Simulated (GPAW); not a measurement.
Ni:

```xyz
1
Lattice="0.0000 1.7376 1.7376 1.7376 0.0000 1.7376 1.7376 1.7376 0.0000" Properties=species:S:1:pos:R:3 pbc="T T T"
Ni    0.0000    0.0000    0.0000
```

- Program: GPAW 26.7.0
- Task: relaxation of cell and atoms
- Functional: PBE
- Dispersion: D4
- Potentials or basis: GPAW PAW data sets (gpaw-data 1.2.1)
- Cutoff: 600 eV
- Basis: pw
- k mesh: 13 × 13 × 13
- Occupations: fermi-dirac, width 0.05 eV
- Spin: collinear spin, ferromagnetic start
- Starting moments: [1.0] μB

At the start: pressure 3.9 GPa; volume 10.49 Å³/atom.

**Question.** Where does the relaxation end?

**Answer.** Over 3 steps the energy falls by 2.0 meV/atom and the volume is 10.67 Å³/atom (+1.7 %); space group Fm-3m (No. 225, to 0.05 Å); moment 0.63 μB per cell.

The path:
```tsv
step	energy change (eV)	largest force (eV/Å)	pressure (GPa)	volume (Å³)
1	0.0000	0.0000	3.90	10.49
2	-0.0018	0.0000	1.29	10.61
3	-0.0020	0.0000	0.03	10.67
```

Final structure:
```yaml
crystal:
  lattice:
    - [0.00000, 1.74712, 1.74712]
    - [1.74712, 0.00000, 1.74712]
    - [1.74712, 1.74712, 0.00000]
  atoms:
    - { symbol: Ni, position: [0.00000, 0.00000, 0.00000] }
```

Caveat: each step starts from the last one's moments, so a moment once lost doesn't come back; the stock nickel data set gives pressures a few GPa off other programs; the real-space grid changes only in steps as the cell moves; pairwise dispersion overbinds metals, which lowers pressure and volume.

Time and hardware: the PBE+D4 cell relaxation behind this took 55 s of wall time on one thread of Arm Neoverse V2. The host was shared with other jobs, which can slow a run.
